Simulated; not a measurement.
**TiAu under compression and expansion**

```cif
data_structure
_symmetry_space_group_name_H-M 'Pm-3m'
_symmetry_Int_Tables_number 221
_cell_length_a 3.2789
_cell_length_b 3.2789
_cell_length_c 3.2789
_cell_angle_alpha 90.000
_cell_angle_beta 90.000
_cell_angle_gamma 90.000
_cell_volume 35.25
loop_
_atom_site_label
_atom_site_type_symbol
_atom_site_symmetry_multiplicity
_atom_site_Wyckoff_symbol
_atom_site_fract_x
_atom_site_fract_y
_atom_site_fract_z
_atom_site_occupancy
Ti1 Ti 1 b 0.50000 0.50000 0.50000 1
Au1 Au 1 a 0.00000 0.00000 0.00000 1
```

The runs use the primitive cell with vectors (3.279, 0.000, 0.000), (0.000, 3.279, 0.000), (0.000, 0.000, 3.279) Å, to which the k mesh refers.

The cell is the one relaxed in the Materials Project (mp-11259), not relaxed further here; entries there can be hypothetical.

Other magnetic orders may lie lower; this is the state that the run reached.

Spin–orbit coupling is left out, though it moves levels of the heavy atoms by tenths of an eV or more.

Levels of theory: DFT, PBEsol, all-electron LAPW, scalar-relativistic; DFT, PBEsol, PAW with the program's default frozen-core files, scalar-relativistic.

For LAPW: a Γ-centred 10×10×10 k mesh, Fermi–Dirac smearing of 0.03 eV, basis error target 0.5 meV/atom, spin-polarised from start moments Ti1 1 μB. PAW takes a cutoff of 420 eV at this cell (files made with PBE, cores remade for this functional). The runs share mesh, smearing and spin set-up. Plane-wave (PAW) pressures include the program's estimate of the Pulay term.

The cell above is scaled evenly, with fractional coordinates and shape held.

```
V/V(cell)  V (Å³/atom)  P, LAPW (GPa)  P, PAW (GPa)  moment, LAPW (μB)  free energy over the lowest listed, PAW (meV/atom)
   0.9500       16.745          -0.49         -0.49               0.42                                                 0.0
   0.9750       17.186          -4.08         -4.09               0.57                                                 6.4
   1.0000       17.627          -6.60         -6.59               1.02                                                20.6
   1.0250       18.067          -9.35         -9.35               1.07                                                42.6
   1.0500       18.508         -11.73        -11.73               1.10                                                71.6
```

The moment jumps between volumes, so a single smooth equation of state doesn't describe these points.

Run times: 10 timed runs behind this (inputs of 2 atoms) took 9.1 s to 2.5 min of wall time each (median 40 s), on one thread of Arm Neoverse V1. Launch command: `dft run input.yaml --threads 1 --pin off --max-ram 3072MiB --backend cpu --events-out ev --progress --plain --runs-dir out`. The hosts were shared with other jobs. The program was a development build.
